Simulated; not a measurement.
A relaxation computed with an electronic-structure code, from input to last step.

```yaml
crystal:
  lattice:
    - [8.2084926236, 0.0, 0.0]
    - [0.0, 4.3527554551, 2.4637971585]
    - [0.0, -4.3868949903, 2.5241109905]
  atoms:
    - { symbol: Si, position: [0.9373349773, 0.6690136439, 0.3399749522] }
    - { symbol: Si, position: [0.4373349773, 0.3399749522, 0.6690136439] }
    - { symbol: Si, position: [0.5626650227, 0.6690136439, 0.3399749522] }
    - { symbol: Si, position: [0.0626650227, 0.3399749522, 0.6690136439] }
    - { symbol: O, position: [0.0, 0.603111158, 0.603111158] }
    - { symbol: O, position: [0.5420867247, 0.031483917, 0.4637044345] }
    - { symbol: O, position: [0.25, 0.2625559065, 0.5768728723] }
    - { symbol: O, position: [0.4579132753, 0.4637044345, 0.031483917] }
    - { symbol: O, position: [0.75, 0.5768728723, 0.2625559065] }
    - { symbol: O, position: [0.0420867247, 0.4637044345, 0.031483917] }
    - { symbol: O, position: [0.5, 0.603111158, 0.603111158] }
    - { symbol: O, position: [0.9579132753, 0.031483917, 0.4637044345] }
basis:
  ecutwfc: 500
kpoints:
  mp_grid: { grid: [4, 6, 6] }
hamiltonian:
  xc: r2scan
scf:
  occupations: { method: gaussian, width: 0.02 }
output:
  forces: true
  stress: true
  eigenvalues: true
relax:
  adjacent_minimum: "off"
  f_tol: 0.008
  max_steps: 40
  cell: { stress_tol: 0.015, fix: [a, b, gamma] }
```

```bash
dft run input.yaml --threads 2 --pin off --max-ram 5120MiB --backend cpu --events-out ev --progress --plain --runs-dir out
```

Theory: DFT r2SCAN, scalar-relativistic, plane waves, PAW.

Of 6 frames 5 are shown, positions in Å and forces in eV/Å; the SCF threshold varies from step to step. Steps run on the plane waves of an earlier cell, with a Pulay correction in the pressure. The basis is chosen afresh for the last frame, the zero of the energies, and at times for earlier ones too; energy and pressure can step there, also at an unchanged geometry. Where two frames share a geometry here, they differ by under 2 meV/atom and 0.3 GPa.

```xyz
12
Lattice="8.2085 0.0000 0.0000 0.0000 4.3528 2.4638 0.0000 -4.3869 2.5241" Properties=species:S:1:pos:R:3:forces:R:3 pbc="T T T" step=1 free_energy_over_end_meV_per_atom=2.95 pressure_GPa=2.46
Si    7.6941    1.4206    2.5064    0.3900   -0.0641   -0.3040
Si    3.5899   -1.4551    2.5263    0.2070   -0.4852    0.3887
Si    4.6186    1.4206    2.5064   -0.3900   -0.0641   -0.3040
Si    0.5144   -1.4551    2.5263   -0.2070   -0.4852    0.3887
O     0.0000   -0.0206    3.0083   -0.1082    0.3447    0.1723
O     4.4497   -1.8972    1.2480    0.1256    0.1821    0.1249
O     2.0521   -1.3878    2.1030    0.0000   -0.0344   -0.1958
O     3.7588    1.8803    1.2219   -0.0555    0.0882   -0.1598
O     6.1564    1.3592    2.0840    0.0000   -0.0972   -0.2483
O     0.3455    1.8803    1.2219    0.0555    0.0882   -0.1598
O     4.1042   -0.0206    3.0083    0.1082    0.3447    0.1723
O     7.8630   -1.8972    1.2480   -0.1256    0.1821    0.1249
12
Lattice="8.2085 0.0000 0.0000 0.0000 4.3528 2.4637 0.0000 -4.3879 2.5255" Properties=species:S:1:pos:R:3:forces:R:3 pbc="T T T" step=2 free_energy_over_end_meV_per_atom=1.83 pressure_GPa=2.10
Si    7.6961    1.4212    2.5036    0.2334   -0.0490   -0.1662
Si    3.5923   -1.4577    2.5307    0.1241   -0.3126    0.2264
Si    4.6166    1.4212    2.5036   -0.2334   -0.0490   -0.1662
Si    0.5120   -1.4577    2.5307   -0.1241   -0.3126    0.2264
O    -0.0010   -0.0184    3.0126   -0.0574    0.2157    0.1342
O     4.4530   -1.8956    1.2494    0.1074    0.1408    0.0813
O     2.0521   -1.3908    2.1045    0.0000   -0.0275   -0.1491
O     3.7561    1.8787    1.2207   -0.0500    0.0516   -0.0996
O     6.1564    1.3573    2.0768    0.0000   -0.0652   -0.2032
O     0.3481    1.8787    1.2207    0.0500    0.0516   -0.0996
O     4.1052   -0.0184    3.0126    0.0574    0.2157    0.1342
O     7.8598   -1.8956    1.2494   -0.1074    0.1408    0.0813
12
Lattice="8.2085 0.0000 0.0000 0.0000 4.3601 2.4507 0.0000 -4.3914 2.5056" Properties=species:S:1:pos:R:3:forces:R:3 pbc="T T T" step=3 free_energy_over_end_meV_per_atom=0.01 pressure_GPa=0.59
Si    7.6960    1.4226    2.4881    0.0174    0.0065    0.0018
Si    3.5922   -1.4567    2.5127    0.0223   -0.0075   -0.0025
Si    4.6168    1.4226    2.4881   -0.0174    0.0065    0.0018
Si    0.5121   -1.4567    2.5127   -0.0223   -0.0075   -0.0025
O     0.0212   -0.0051    3.0159    0.0157   -0.0088   -0.0040
O     4.4957   -1.8840    1.2494   -0.0028    0.0164    0.0057
O     2.0521   -1.4080    2.0468    0.0000   -0.0142   -0.0011
O     3.7356    1.8845    1.2205    0.0067    0.0014    0.0055
O     6.1564    1.3268    2.0292    0.0000   -0.0019   -0.0120
O     0.3686    1.8845    1.2205   -0.0067    0.0014    0.0055
O     4.0830   -0.0051    3.0159   -0.0157   -0.0088   -0.0040
O     7.8171   -1.8840    1.2494    0.0028    0.0164    0.0057
12
Lattice="8.2085 0.0000 0.0000 0.0000 4.3622 2.4471 0.0000 -4.3941 2.5029" Properties=species:S:1:pos:R:3:forces:R:3 pbc="T T T" step=4 free_energy_over_end_meV_per_atom=-0.03 pressure_GPa=0.61
Si    7.6972    1.4228    2.4875    0.0056   -0.0002   -0.0007
Si    3.5910   -1.4566    2.5074   -0.0048   -0.0023    0.0010
Si    4.6155    1.4228    2.4875   -0.0056   -0.0002   -0.0007
Si    0.5132   -1.4566    2.5074    0.0048   -0.0023    0.0010
O     0.0402    0.0002    3.0123   -0.0074    0.0102    0.0030
O     4.5016   -1.8788    1.2477    0.0074   -0.0031   -0.0049
O     2.0521   -1.4256    2.0352    0.0000   -0.0020    0.0071
O     3.7409    1.8896    1.2181    0.0071   -0.0027    0.0039
O     6.1564    1.3098    2.0355    0.0000   -0.0017   -0.0119
O     0.3633    1.8896    1.2181   -0.0071   -0.0027    0.0039
O     4.0640    0.0002    3.0123    0.0074    0.0102    0.0030
O     7.8111   -1.8788    1.2477   -0.0074   -0.0031   -0.0049
12
Lattice="8.2085 0.0000 0.0000 0.0000 4.3616 2.4480 0.0000 -4.3939 2.5046" Properties=species:S:1:pos:R:3:forces:R:3 pbc="T T T" step=6 free_energy_over_end_meV_per_atom=0.00 pressure_GPa=0.59
Si    7.6968    1.4229    2.4884    0.0002    0.0001   -0.0001
Si    3.5917   -1.4570    2.5092   -0.0006    0.0000    0.0001
Si    4.6159    1.4229    2.4884   -0.0002    0.0001   -0.0001
Si    0.5126   -1.4570    2.5092    0.0006    0.0000    0.0001
O     0.0382   -0.0001    3.0133    0.0004   -0.0016    0.0000
O     4.5015   -1.8795    1.2487   -0.0003    0.0002    0.0008
O     2.0521   -1.4256    2.0390    0.0000    0.0002    0.0010
O     3.7418    1.8895    1.2188    0.0004    0.0009   -0.0008
O     6.1564    1.3111    2.0345    0.0000    0.0005   -0.0010
O     0.3625    1.8895    1.2188   -0.0004    0.0009   -0.0008
O     4.0660   -0.0001    3.0133   -0.0004   -0.0016    0.0000
O     7.8112   -1.8795    1.2487    0.0003    0.0002    0.0008
```

Time: 8 min on 2 threads of Intel(R) Xeon(R) Processor @ 2.50GHz (Skylake/Cascade Lake), with other jobs on the host, peak memory 1 GiB.